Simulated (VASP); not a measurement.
Runs of VASP 6.6.1 on GaAgSe2. It takes space group I-42d (No. 122, tetragonal). The conventional cell has a = 5.992 Å, b = 5.992 Å, c = 10.883 Å, α = 90.00°, β = 90.00°, γ = 90.00°. Ag (site symmetry -4) is surrounded by 4 Se at 2.66 Å. Around Se (site symmetry 2) lie 2 Ga at 2.39 Å and 2 Ag at 2.66 Å. Ga (site symmetry -4) is surrounded by 4 Se at 2.39 Å. 

```tsv
task	level	potentials or basis	cell	cutoff (eV)	smearing	optimiser	gap on the mesh (eV)	pressure (GPa)	relaxed volume (Å³/atom)	largest force (eV/Å)
relaxation of cell and atoms	rev-vdW-DF2	VASP PAW PBE potentials, release 64 (Ag, Se, Ga)	relaxed	580	tetrahedron	-	(a)	0.1	25.23	0.01
single point	PBE	VASP PAW PBE potentials, release 64 (Se, Ag, Ga_d)	as given	520	gaussian 0.05 eV	-	0.53	3.5	-	0.59
relaxation of cell and atoms	BEEF-vdW	VASP PAW PBE potentials, release 64 (Ag, Se, Ga_d)	relaxed	600	gaussian 0.05 eV	vasp	0.30	0.0	26.44	-
single point	PBE	VASP PAW PBE potentials, release 64 (Ag, Se, Ga_d)	as given	520	gaussian 0.05 eV	-	0.53	3.5	-	0.59
```

Alike in all rows: no spin polarisation; k mesh 6 × 6 × 6.

Problem. Estimate the missing entries.

Solution. (a) 0.15.

Caveats: the PAW data sets were made with another functional, which shifts forces and pressure a little (some runs).

A k mesh can miss the band edges, and the runs leave out spin-orbit coupling on Ag, Ga, Se.

The runs don't all hold the same shells in valence.

Wall time of the runs with 8 atoms in the input: PBE single point (2 runs), 3.7 to 5.1 min each; BEEF-vdW cell relaxation, 39 min; rev-vdW-DF2 cell relaxation, 55 min. They ran on one MPI rank of Intel Xeon 6975P-C (Granite Rapids). Launch command of the longest: `mpirun -np 1 vasp_std > vasp.out`. The times give a sense of scale, and aren't a controlled comparison. The hosts were shared, so the times are rough.
